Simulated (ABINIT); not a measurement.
Runs of ABINIT 10.8.3 (patched build) on CrB2. Symmetry: P6/mmm, No. 191, hexagonal system. The conventional cell has a = 2.970 Å, b = 2.970 Å, c = 3.070 Å, α = 90.00°, β = 90.00°, γ = 120.00°. Cr (site symmetry 6/mmm) is surrounded by 12 B at 2.30 Å. B (site symmetry -6m2) has 3 B at 1.71 Å as nearest neighbours. 

| task | level | potentials or basis | U | cell | k mesh | cutoff (eV) | double counting (usepawu) | fine-grid cutoff | cutoff smearing ecutsm (Ha) | stop of the response cycle (tolvrs) | acoustic sum rule (asr) | gap on the mesh (eV) | pressure (GPa) | moment (μB) |
| --- | --- | --- | --- | --- | --- | --- | --- | --- | --- | --- | --- | --- | --- | --- |
| single point | PBEsol+U | JTH PAW PBE v2.0 | Cr d U = 8 eV, J = 0.5 eV | as given | 8 × 8 × 7 | 463 | 1 | 925.187 eV | - | - | - | none | - | 2.67 |
| phonons | LDA | PseudoDojo NC SR LDA v0.4.1 standard | - | cell relaxed at zero pressure by an earlier run | 8 × 8 × 8, shifted | 1279 | - | - | 0.5 | 1e-10 | 1 | - | 0.1 | (a) |
| single point | LDA | PseudoDojo NC SR LDA v0.4.1 standard | - | as given | 8 × 8 × 7 | 1088 | - | - | - | - | - | none | - | (b) |
| single point | LDA | PseudoDojo NC SR LDA v0.4.1 standard | - | cell relaxed | 8 × 8 × 7 | 1279 | - | - | - | - | - | none | 0.2 | 0.30 |
| optical spectrum | LDA | PseudoDojo NC SR LDA v0.4.1 standard | - | as given | 12 × 12 × 10, shifted | 1088 | - | - | - | - | - | - | - | 1.07 |

Alike in all rows: spin collinear, ferromagnetic start; smearing fermi-dirac 0.05 eV.

Problem. Estimate the missing entries.

Solution. (a) 0.20; (b) 0.97.

Caveats: a cell with one magnetic atom can't hold antiferromagnetic order, which such compounds often take (some runs); the PAW data sets were made with another functional, which shifts forces and pressure a little (some runs); the U is typed as a test and isn't derived for this compound (some runs); the atomic spheres overlap (some runs); the mesh is coarse for a metal's response (some runs); the intraband (Drude) term is left out (some runs); spectra need much finer meshes, so this one isn't converged (some runs).

A gap of «none» marks a metal or a gap under the smearing width.

Timing: 5 timed runs behind this took 28 s to 7.1 min of wall time each (median 87 s), on 1 to 4 threads or MPI ranks of AMD EPYC 7571 or Arm Neoverse V2. Of these: PBEsol+U single point (3 atoms), 47 s on 4 MPI ranks; LDA single point (2 runs, 3 atoms), 28 to 87 s each on 1 to 4 threads or MPI ranks; LDA phonon run, 4.8 min on 4 MPI ranks. Each time covers all that its run computed. The hosts were shared with other jobs, which can slow a run.
